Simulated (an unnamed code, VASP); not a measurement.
# Two plane-wave programs on TiSi

File INCAR:

```
PREC = Accurate
ENCUT = 520
EDIFF = 1E-7
ISMEAR = -1
SIGMA = 0.05
LREAL = False
LASPH = True
NELM = 60
ALGO = Normal
ISIF = 2
LWAVE = False
LCHARG = False
GGA = PS
NBANDS = 15
```

KPOINTS

```
Automatic mesh
0
Gamma
  7 10 10
```

File POSCAR:

```
TiSi
1.0
    3.8241083359      0.0000000000      0.0000000000
    0.0000000000      1.8186622295      2.1536501613
    0.0000000000     -1.8186622295      2.1536501613
Ti Si
1 1
Direct
    0.0000000000      0.0448360000      0.0448360000
    0.5000000000      0.5566640000      0.5566640000
```

The input input.yaml:

```yaml
crystal:
  lattice:
    - [3.8241083359, 0.0, 0.0]
    - [0.0, 1.8186622295, 2.1536501613]
    - [0.0, -1.8186622295, 2.1536501613]
  atoms:
    - { symbol: Ti, position: [0.0, 0.044836, 0.044836] }
    - { symbol: Si, position: [0.5, 0.556664, 0.556664] }
hamiltonian:
  xc: pbesol
  pseudopotentials: { kind: paw }
kpoints:
  mp_grid: { grid: [7, 10, 10] }
scf:
  occupations: { method: fermi_dirac, width: 0.05 }
output:
  forces: true
  stress: true
  eigenvalues: true
```

Change from the starting cell: volume scaled by 1.02.

Alike in both runs: task single point; functional PBEsol; k mesh 7 × 10 × 10; occupations fermi-dirac, width 0.05 eV; no spin polarisation.

|  | VASP | unnamed code |
| --- | --- | --- |
| version | VASP 6.6.1 | unnamed code |
| potentials or method | VASP PAW PBE potentials, release 64 (Ti_sv, Si) | unnamed-code PAW |
| plane-wave cutoff (eV) | 520 | 420 |
| valence electrons in the cell | 16 | 16 |

VASP gave:

```
gap on the k mesh at the Fermi level (eV)       : none
pressure (GPa)                                  : -6.9
largest component of the traceless stress (GPa) : 0.53
rms of the force components (eV/Å)              : 0.021
```

Task: What did the unnamed code give for the same quantities?

Result: gap on the k mesh at the Fermi level (eV): none; pressure (GPa): -6.9; largest component of the traceless stress (GPa): 0.47; rms of the force components (eV/Å): 0.021.

Atom by atom the forces differ by 0.000 eV/Å (rms over components). A gap of «none» marks a metal or a gap that the smearing closes.

Caveats: the PAW data sets were made with another functional, which shifts forces and pressure a little (VASP); the PAW data sets come from PBE, with cores solved anew for the run's functional, which leaves a small shift of forces and pressure (unnamed code).

How long it took:

- unnamed code: 3.4 s of wall time on 1 thread of an Intel Xeon at 2.3 GHz, started by `dft run input.yaml --threads 1 --pin off --max-ram 3584MiB --backend cpu --events-out ev --progress --plain --runs-dir out`.

Each run was timed once on a shared host, so it is rough. A run may also have computed things that aren't shown. The unnamed code was a development build.
